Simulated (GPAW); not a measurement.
Write an ASE script for GPAW 26.7.0 that does the following.

```
Task                : band structure
Functional          : PBEsol
Potentials or basis : PAW data sets generated in the run's folder for this functional
Cutoff              : 600 eV
Basis               : pw
k mesh              : 7 × 7 × 7
Occupations         : fermi-dirac, width 0.05 eV
Spin                : no spin polarisation
Maxiter             : 150
Band path           : GXMGRX,MR
Band points         : 100
```

NbRu3:

```xyz
4
Lattice="3.8851 0.0000 0.0000 0.0000 3.8851 0.0000 0.0000 0.0000 3.8851" Properties=species:S:1:pos:R:3 pbc="T T T"
Ru    1.9426    0.0000    1.9426
Ru    1.9426    1.9426    0.0000
Ru    0.0000    1.9426    1.9426
Nb    0.0000    0.0000    0.0000
```

The cell comes from a database or a generator and needn't be the stable form of this composition.

The input as run:

run.py

```python
from ase import Atoms
from ase.dft.bandgap import bandgap
from ase.io import write
from ase.units import GPa
from gpaw import GPAW, PW, setup_paths

setup_paths.insert(0, '.')

atoms = Atoms(['Ru', 'Ru', 'Ru', 'Nb'],
              cell=[[3.88511099, 0.0, 0.0],
                    [0.0, 3.88511099, 0.0],
                    [0.0, 0.0, 3.88511099]],
              scaled_positions=[[0.5, 0.0, 0.5],
                                [0.5, 0.5, 0.0],
                                [0.0, 0.5, 0.5],
                                [0.0, 0.0, 0.0]],
              pbc=True)

calc = GPAW(mode=PW(600),
            xc='PBEsol',
            kpts={'size': (7, 7, 7), 'gamma': True},
            occupations={'name': 'fermi-dirac', 'width': 0.05},
            nbands=53,
            convergence={'density': 1e-05, 'energy': 1e-05},
            maxiter=150,
            txt='gpaw.txt')
atoms.calc = calc
energy = atoms.get_potential_energy()
forces = atoms.get_forces()
stress = atoms.get_stress()
calc.write('gs.gpw')
write('result.traj', atoms)
print(f'Energy: {energy:.6f} eV')
print('Forces (eV/A):')
print(forces.round(4))
print('Stress (GPa):', (stress / GPa).round(3))
print('Fermi level:', round(calc.get_fermi_level(), 4), 'eV')
print(f'Gap: {bandgap(calc)[0]:.4f} eV, direct: {bandgap(calc, direct=True)[0]:.4f} eV')

path = atoms.cell.bandpath('GXMGRX,MR', npoints=100, eps=1e-4)
bs_calc = calc.fixed_density(kpts=path, symmetry='off', nbands=72,
                             convergence={'bands': 'CBM+6.0', 'eigenstates': 1e-6}, txt='bands.txt')
bs = bs_calc.band_structure()
bs.write('bs.json')
print(f'Gap on the path: {bandgap(bs_calc)[0]:.4f} eV')
```

Potentials or basis: PAW data sets generated in the run's folder for this functional, pw.

Run with:

```bash
$ gpaw-setup -f PBEsol Nb Ru
$ OMP_NUM_THREADS=1 python run.py
```

It gave:

```json
{
  "Pressure": "-8.1 GPa",
  "Band gap along the path": "none (metal or under the smearing width)"
}
```

It took 2.5 min on 1 thread of Arm Neoverse V2 (shared host), peak memory 0.51 GiB.
